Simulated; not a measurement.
The system is InTe.

```xyz
2
Lattice="0.0000 3.0800 3.0800 3.0800 0.0000 3.0800 3.0800 3.0800 0.0000" Properties=species:S:1:pos:R:3 pbc="T T T"
Te    3.0800    3.0800    3.0800
In    0.0000    0.0000    0.0000
```

| Quantity | Value |
| --- | --- |
| Program | unnamed code |
| Task | relaxation of cell and atoms |
| Functional | PBEsol |
| Dispersion | D3(BJ) |
| Potentials or basis | built-in PAW |
| Cutoff | 420 eV (not typed: the program's choice for these potentials) |
| k mesh | 8 × 8 × 8 |
| Occupations | fermi-dirac, width 0.05 eV |
| Spin | no spin polarisation |

At the start: volume 29.22 Å³/atom.

Q: Where does the relaxation end?

A: It ends after 5 steps and the volume is 28.03 Å³/atom (-4.0 %); space group Fm-3m (No. 225, to 0.05 Å).

The path:
```tsv
step	energy change (eV)	largest force (eV/Å)	volume (Å³)
1	0.0000	0.0000	58.44
2	-0.0136	0.0000	55.11
3	-0.0162	0.0000	56.16
4	-0.0163	0.0000	56.07
5	-0.0157	0.0000	56.07
```

Final structure:
```
Te In
1.0
     0.00000    3.03785    3.03785
     3.03785    0.00000    3.03785
     3.03785    3.03785    0.00000
Te In
1 1
Direct
  0.50000 0.50000 0.50000
  0.00000 0.00000 0.00000
```

Caveat: the plane-wave basis is chosen anew once the cell has moved, so the energies of steps on either side of that aren't comparable; the PAW data sets come from PBE, with cores solved anew for the run's functional, which leaves a small shift of forces and pressure.

Time and hardware: the PBEsol+D3(BJ) cell relaxation behind this (2 atoms in its input) needed 3.2 s of wall time on 2 threads of Arm Neoverse V2, with a peak memory of 0.35 GiB. Command: `dft run input.yaml --threads 2 --pin off --max-ram 5632MiB --backend cpu --events-out ev --progress --plain --runs-dir out`. The host was shared with other jobs. The program was a development build.
